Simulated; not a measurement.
All numbers below come from an electronic-structure code, DFT PBE, scalar-relativistic, plane waves, PAW.

Plane waves to 420 eV, a k mesh through Γ of 15×15×6 on the computed 4-atom cell and Gaussian smearing (0.10 eV); no spin polarisation.

Structure with the computed forces (eV/Å) in the last three columns:

```xyz
4
Lattice="3.1004 0.0000 0.0000 -1.5502 2.6850 0.0000 0.0000 0.0000 9.0517" Properties=species:S:1:pos:R:3:forces:R:3 pbc="T T T" pressure_GPa=36.36
Ta    0.0000    0.0000    4.5258    0.0000    0.0000    0.0000
In    1.5502    0.8950    0.0000    0.0000    0.0000    0.0000
S     1.5502    0.8950    5.9005    0.0000    0.0000    6.7030
S     1.5502    0.8950    3.1512    0.0000    0.0000   -6.7030
```

Stress tensor (GPa, compression positive):

```
37.55  0.00  0.00
 0.00 37.55  0.00
 0.00  0.00 33.98
```

Spin–orbit coupling is left out, which can shift energies with elements as heavy as these.

Cost: the PBE single point behind this (4 atoms in its input) took 30 s of wall time on one thread (processor not recorded). The program was a development build.
